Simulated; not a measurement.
Runs of the program on Pd. It takes space group Fm-3m (No. 225, cubic). The conventional cell has a = 3.893 Å, b = 3.893 Å, c = 3.893 Å, α = 90.00°, β = 90.00°, γ = 90.00°. Pd (site symmetry m-3m) is surrounded by 12 Pd at 2.75 Å.

| task | level | cutoff (eV) | pressure (GPa) | V0 of scaled cells (Å³/atom) | B0 (GPa) |
| --- | --- | --- | --- | --- | --- |
| equation of state | r2SCAN | - | - | (c) | 186 |
| equation of state | LDA | - | - | 14.13 | (b) |
| band structure | PBEsol | 266 | (a) | - | - |
| band structure | PBE | 266 | 6.8 | - | - |
| band structure | r2SCAN | 266 | 2.1 | - | - |
| band structure | LDA | 266 | -8.7 | - | - |

Alike in all rows: potentials or basis all-electron LAPW, scalar-relativistic; no spin polarisation; cell as given; k mesh 12 × 12 × 12; smearing fermi-dirac 0.05 eV; basis error allowed 0.001 eV/atom.

Task: Estimate the missing entries.

Result: (a) -3.0; (b) 229; (c) 14.91.

Cost: 6 timed runs behind this took 8 to 42 s of wall time each (median 9.9 s), on one thread of various Arm Neoverse and Intel Xeon processors. The hosts were shared, and the program was a development build.
